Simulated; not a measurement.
**How fast does Cr move in Si2Mo?**

Level of theory: DFT PBE, scalar-relativistic, plane waves, PAW. (420 eV cutoff, 4×4×3 k-mesh, shifted by half a step, Gaussian smearing of 0.10 eV, no spin polarisation)

Host crystal, relaxed:

```xyz
3
Lattice="-1.6084 1.6084 3.9365 1.6084 -1.6084 3.9365 1.6084 1.6084 -3.9365" Properties=species:S:1:pos:R:3 pbc="T T T"
Si    0.0000    0.0000    2.6382
Si    0.0000    0.0000    5.2348
Mo    0.0000    0.0000    0.0000
```

In a supercell of 24 host sites, Cr trades places with a neighbouring Mo vacancy, moving 3.22 Å. Climbing-image nudged elastic band at fixed cell; the order of the saddle wasn't checked, and the small cell leaves errors of about a tenth of an eV.

```tsv
image	path (Å)	E − E(0) (eV)
0	0.00	0.000
1	0.88	2.674
2	1.75	5.855
3	2.63	2.674
4	3.50	0.000
```

Question: What are the barriers forward and back, and what attempt frequency does the shape suggest?

Answer: Forward 5.86 eV, back 5.86 eV, the ends being level. For a sinusoidal profile E_b sin²(πx/l), with the Cr atom alone moving, ν = (1/l)√(E_b/2m) = 7.2×10¹² s⁻¹, within an order of magnitude of the customary 10¹³ s⁻¹; a true prefactor needs the vibrations at the minimum and at the saddle.

Question: With ν = 10¹³ s⁻¹, how often does the exchange happen at 300, 600 and 1000 K once atom and vacancy are neighbours, taking the host as solid throughout? Does that give the diffusivity?

Answer: k = ν exp(−E_b/k_BT):
```json
{"T (K)": "300", "k (1/s)": "4.4×10⁻⁸⁶", "wait (s)": "2.3×10⁸⁵"}
{"T (K)": "600", "k (1/s)": "6.6×10⁻³⁷", "wait (s)": "1.5×10³⁶"}
{"T (K)": "1000", "k (1/s)": "3.1×10⁻¹⁷", "wait (s)": "3.2×10¹⁶"}
```

No. The atom can jump only when a vacancy is beside it, so where vacancies are thermal the activation energy of diffusion adds the vacancy's formation energy less any binding to Cr; where doping, quenching or off-stoichiometry fixes their number, it doesn't. And repeated exchanges only swap the two back and forth: Cr gets on when the vacancy moves round it by other jumps, which the correlation factor counts. An error of 0.1 eV in the barrier changes k by a factor of 48 at 300 K and 3.2 at 1000 K.

Cost: 1 run of about 31 core-minutes, on Arm Neoverse V1 (shared hosts).